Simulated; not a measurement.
A run of the program is set up as follows.

Contents of input.yaml:

```yaml
crystal:
  lattice:
    - [0.0, 2.0883936237, 2.0883936237]
    - [2.0883936237, 0.0, 2.0883936237]
    - [2.0883936237, 2.0883936237, 0.0]
  atoms:
    - { symbol: V, position: [0.5, 0.5, 0.5], spin: 2.0 }
    - { symbol: O, position: [0.0, 0.0, 0.0] }
hamiltonian:
  xc: pbe
  pseudopotentials: { kind: paw, level: accurate }
  hubbard:
    sites: [{ species: V, l: d, u_eff: 4.0 }]
    projectors: atomic
    double_counting: fll
magnetization:
  spin_polarized: true
kpoints:
  mp_grid: { grid: [11, 11, 11] }
scf:
  occupations: { method: gaussian, width: 0.01 }
  n_extra_bands: 6
output:
  forces: true
  stress: true
  eigenvalues: true
  dos: { projected: false, de: 0.05, nscf_kmesh: { grid: [17, 17, 17] } }
```

Potentials or basis: built-in PAW earlier set.

Launch:

```sh
$ dft run input.yaml --threads 1 --pin off --max-ram 2560MiB --backend cpu --events-out ev --progress --plain --runs-dir out
```

**Question.** Estimate the absolute moment.

**Answer.** 3.00 μB per cell.

**Question.** Estimate the site moments.

**Answer.** V +2.23; O +0.06 μB.

**Question.** What does it give for the pressure?

**Answer.** 53.7 GPa.

**Question.** What does it give for the net moment?

**Answer.** 3.00 μB per cell.

Eigenvalues of the final occupation matrices:
```tsv
site	spin	trace	eigenvalues
site 1	1	3.56	0.29 0.29 0.99 0.99 0.99
site 1	2	0.81	0.10 0.10 0.10 0.26 0.26
```

Caveat: the magnetic or orbital state may not be the lowest; odd divisions of the mesh miss points on the zone boundary, where band edges often lie, so the gap on the mesh can be too wide. The state reached can hang on the start; a lower one may exist.

The run behind this (2 atoms in its input) took 54 s of wall time on one thread of Arm Neoverse V2. The host was shared, and the program was a development build.
